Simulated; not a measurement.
Relaxing Sn

Method: DFT r2SCAN, scalar-relativistic, plane waves, PAW. Cutoff 500 eV, Γ-centred k mesh, Gaussian smearing, no spin polarisation in the final step.

A relaxed cell is given with its space group left out.

```
CELL_PARAMETERS angstrom
-2.92940 2.92940 1.60722
2.92940 -2.92940 1.60722
2.92940 2.92940 -1.60722
ATOMIC_POSITIONS crystal
Sn 0.75000 0.25000 0.50000
Sn 0.00000 0.00000 0.00000
```

Energies count from the standard state of Sn at the same level.

Problem. What space group does it have?

Solution. I4_1/amd (No. 141). Conventional cell: a = 5.859 Å, c = 3.214 Å. Around Sn lie 6 Sn at 3.04–3.21 Å.

Problem. How far above the standard state of Sn does it lie?

Solution. 0.13 eV/atom.

Problem. Is it a metal?

Solution. Yes, bands cross the Fermi level on the 14×14×14 mesh.

The final run used a 14×14×14 mesh on its 2-atom cell and 0.10 eV smearing. For metals, differences of a few meV/atom aren't resolved.

Timing: 3 timed runs behind this (inputs of 2 atoms) took 5.3 s to 2.2 min of wall time each, on one thread (processor not recorded). Of these: r2SCAN single point, 5.3 s; r2SCAN cell relaxation, 2.2 min. Each time covers all that its run computed. The program was a development build.
